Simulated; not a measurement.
Here is a calculation.

input.yaml

```yaml
crystal:
  lattice:
    - [4.458485, 0.0, 0.0]
    - [0.0, 4.458485, 0.0]
    - [0.0, 0.0, 3.756109]
  atoms:
    - { symbol: La, position: [0.0, 0.5, 0.73851] }
    - { symbol: La, position: [0.5, 0.0, 0.26149] }
    - { symbol: "N", position: [0.0, 0.0, 0.0] }
    - { symbol: "N", position: [0.5, 0.5, 0.0] }
hamiltonian:
  xc: pbesol
  pseudopotentials: { kind: paw }
kpoints:
  mp_grid: { grid: [6, 6, 7] }
scf:
  occupations: { method: fermi_dirac, width: 0.05 }
output:
  forces: true
  stress: true
  eigenvalues: true
relax:
  f_tol: 0.01
  max_steps: 40
  cell: { stress_tol: 0.05, p_target: 30.0 }
```

Potentials or basis: built-in PAW.

Launch:

```sh
$ dft run input.yaml --threads 2 --pin off --max-ram 5632MiB --backend cpu --events-out ev --progress --plain --runs-dir out
```

(1) Estimate the space group after relaxing (to 0.05 Å).

(2) What does it give for the relaxed volume?

(3) Predict the band gap on the k mesh.

Answers

(1) P4/nmm (No. 129).

(2) 13.65 Å³/atom.

(3) none (metal or under the smearing width).

Caveat: the volume moved by over 15 %; the pressure holds a Pulay correction of +0.3 GPa for the finite cutoff; the PAW data sets come from PBE, with cores solved anew for the run's functional, which leaves a small shift of forces and pressure.

The PBEsol cell relaxation behind this (4 atoms in its input) took 26 s on 2 threads of Arm Neoverse V1, with a peak memory of 0.38 GiB. The host was shared with other jobs. The program was a development build.
